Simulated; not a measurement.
The calculation used DFT PBE, scalar-relativistic, plane waves, PAW.

Cutoff 420 eV; k points 10×10×10 on the computed 2-atom cell (Γ-centred); Gaussian smearing, width 0.05 eV; no spin polarisation.

Structure with the computed forces (eV/Å) in the last three columns:

```xyz
2
Lattice="-0.0021 3.1310 3.1227 3.1394 -0.0151 3.1357 3.1414 3.1460 -0.0171" Properties=species:S:1:pos:R:3:forces:R:3 pbc="T T T" pressure_GPa=-0.98
Sn   -0.0283    0.0427    0.2552    0.0230   -0.0530   -0.6970
Se    3.1676    3.0882    2.8655   -0.0230    0.0530    0.6970
```

Stress tensor (GPa, compression positive):

```
-2.80 -0.03 -0.16
-0.03 -2.79  0.34
-0.16  0.34  2.64
```

This rock-salt form isn't the usual stable structure of the compound.

The PBE single point behind this (2 atoms in its input) took 54 s on one thread (processor not recorded). The program was a development build.
